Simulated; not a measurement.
# NbRh: what relativity and spin–orbit coupling change

```xyz
2
Lattice="2.8420 0.0000 0.0000 0.0000 2.8420 0.0000 0.0000 0.0000 3.8090" Properties=species:S:1:pos:R:3 pbc="T T T"
Nb    0.0000    0.0000    0.0000
Rh    1.4210    1.4210    1.9045
```

Atom numbers follow the list: Nb1, Rh2.

Conventional cell: a = 2.842 Å, b = 2.842 Å, c = 3.809 Å, α = 90.00°, β = 90.00°, γ = 90.00°. Nb (atom 1) has 8 Rh at 2.77 Å and 4 Nb at 2.84 Å as nearest neighbours. Around Rh (atom 2) lie 8 Nb at 2.77 Å and 4 Rh at 2.84 Å.

The geometry is COD entry 2310202, unchecked; take it as a test cell.

One fixed cell is solved with PBE by full-potential LAPW under different relativistic treatments. Pressure is positive in compression.

Numerical set-up: a Γ-centred 14×14×11 k mesh, Fermi–Dirac smearing of 0.05 eV, basis error target 1 meV/atom, no spin polarisation.

| setting | P (GPa) | lowest level at Γ above −25 eV, from the valence-band top or, without a gap, the Fermi level (eV) |
| --- | --- | --- |
| scalar-relativistic | 7.60 | -7.08 |
| non-relativistic | ? | ? |
| with spin–orbit coupling | 7.66 | -7.08 |

Q: Fill in "P (GPa)" for the row "non-relativistic".

A: 12.40.

Q: What belongs in the row "non-relativistic", column "lowest level at Γ above −25 eV, from the valence-band top or, without a gap, the Fermi level (eV)"?

A: -6.20.

Timing: 3 timed runs behind this (inputs of 2 atoms) took 74 s to 16 min of wall time each, on one thread of Arm Neoverse V1. Launch command: `dft run input.yaml --threads 1 --pin off --max-ram 2048MiB --backend cpu --events-out ev --progress --plain --runs-dir out`. The hosts were shared with other jobs. The program was a development build.
